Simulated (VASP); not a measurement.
Crystal: TaF3.

```xyz
4
Lattice="3.9012 0.0000 0.0000 0.0000 3.9012 0.0000 0.0000 0.0000 3.9012" Properties=species:S:1:pos:R:3 pbc="T T T"
Ta    0.0000    0.0000    0.0000
F     0.0000    0.0000    1.9506
F     0.0000    1.9506    0.0000
F     1.9506    0.0000    0.0000
```

```yaml
Program: VASP 6.6.1
Task: relaxation of cell and atoms
Functional: vdW-DF
Potentials_or_basis: VASP PAW PBE potentials, release 64 (Ta_pv, F)
Cutoff: 600 eV
k_mesh: 7 × 7 × 7
Occupations: fermi-dirac, width 0.05 eV
Spin: no spin polarisation
```

At the start: pressure 30.6 GPa; volume 14.84 Å³/atom.

Task: Where does the relaxation end?

Result: Over 4 steps the energy falls by 261.4 meV/atom and the volume is 18.13 Å³/atom (+22.1 %); space group Pm-3m (No. 221, to 0.05 Å).

The path:
| step | energy change (eV) | largest force (eV/Å) | pressure (GPa) | volume (Å³) |
| --- | --- | --- | --- | --- |
| 1 | 0.0000 | 0.0000 | 30.63 | 59.37 |
| 2 | -0.3656 | 0.0000 | -12.81 | 87.25 |
| 3 | -1.0454 | 0.0000 | -0.39 | 72.79 |
| 4 | -1.0458 | 0.0000 | -0.01 | 72.50 |

Final structure:
```yaml
crystal:
  lattice:
    - [4.16983, 0.00000, 0.00000]
    - [0.00000, 4.16983, 0.00000]
    - [0.00000, 0.00000, 4.16983]
  atoms:
    - { symbol: Ta, position: [0.00000, 0.00000, 0.00000] }
    - { symbol: F, position: [0.00000, 0.00000, 0.50000] }
    - { symbol: F, position: [0.00000, 0.50000, 0.00000] }
    - { symbol: F, position: [0.50000, 0.00000, 0.00000] }
```

Caveat: the volume moved by over 15 % at a fixed basis, so the end points are rough; the PAW data sets were made with another functional, which shifts forces and pressure a little; the volume moved by +22 % from the deposited cell, more than functionals usually miss.

Time and hardware: the vdW-DF cell relaxation behind this (4 atoms in its input) took 4.7 min on one MPI rank of Intel Xeon Platinum 8488C (Sapphire Rapids). Launch command: `mpirun -np 1 vasp_std > vasp.out`. The host was shared with other jobs, which can slow a run.
